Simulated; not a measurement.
Crystal: SnS.

```
Sn S
1.0
    11.20000    0.00000    0.00000
     0.00000    3.98700    0.00000
     0.00000    0.00000    4.33400
Sn S
4 4
Direct
  0.88060 0.75000 0.88020
  0.61940 0.25000 0.38020
  0.38060 0.75000 0.61980
  0.11940 0.25000 0.11980
  0.14920 0.75000 0.52070
  0.35080 0.25000 0.02070
  0.64920 0.75000 0.97930
  0.85080 0.25000 0.47930
```

```yaml
Program: an electronic-structure code
Task: relaxation of cell and atoms
Functional: revPBE
Dispersion: D4
Potentials_or_basis: built-in PAW
Cutoff: "420 eV (not typed: the program's choice for these potentials)"
k_mesh: 3 × 7 × 6
Occupations: fermi-dirac, width 0.05 eV
Spin: no spin polarisation
```

At the start: volume 24.19 Å³/atom.

Where does the relaxation end?

It ends after 8 steps and the volume is 23.38 Å³/atom (-3.3 %); space group Pnma (No. 62, to 0.05 Å).

The path:
```
step  energy change (eV)  largest force (eV/Å)  volume (Å³)
   1              0.0000                0.0998       193.53
   2             -0.0221                0.0546       186.32
   3             -0.0259                0.0547       188.21
   4             -0.0289                0.0581       186.84
   5             -0.0303                0.0253       186.87
   6             -0.0305                0.0057       187.20
   7             -0.0306                0.0007       187.05
   8             -0.0293                0.0008       187.05
```

Final structure:
```yaml
crystal:
  lattice:
    - [11.10827, 0.00000, 0.00000]
    - [0.00000, 3.99438, 0.00000]
    - [0.00000, 0.00000, 4.21563]
  atoms:
    - { symbol: Sn, position: [0.88221, 0.75000, 0.89711] }
    - { symbol: Sn, position: [0.61779, 0.25000, 0.39711] }
    - { symbol: Sn, position: [0.38221, 0.75000, 0.60289] }
    - { symbol: Sn, position: [0.11779, 0.25000, 0.10289] }
    - { symbol: S, position: [0.14710, 0.75000, 0.52213] }
    - { symbol: S, position: [0.35290, 0.25000, 0.02213] }
    - { symbol: S, position: [0.64710, 0.75000, 0.97787] }
    - { symbol: S, position: [0.85290, 0.25000, 0.47787] }
```

Caveat: the plane-wave basis is chosen anew once the cell has moved, so the energies of steps on either side of that aren't comparable; the PAW data sets come from PBE, with cores solved anew for the run's functional, which leaves a small shift of forces and pressure.

Time and hardware: the revPBE+D4 cell relaxation behind this (8 atoms in its input) took 55 s (wall time) on 4 threads of Intel Xeon at 2.7 GHz, with a peak memory of 0.74 GiB. The command was `dft run input.yaml --threads 4 --pin off --max-ram 11264MiB --backend cpu --events-out ev --progress --plain --runs-dir out`. The host was shared, and the program was a development build.
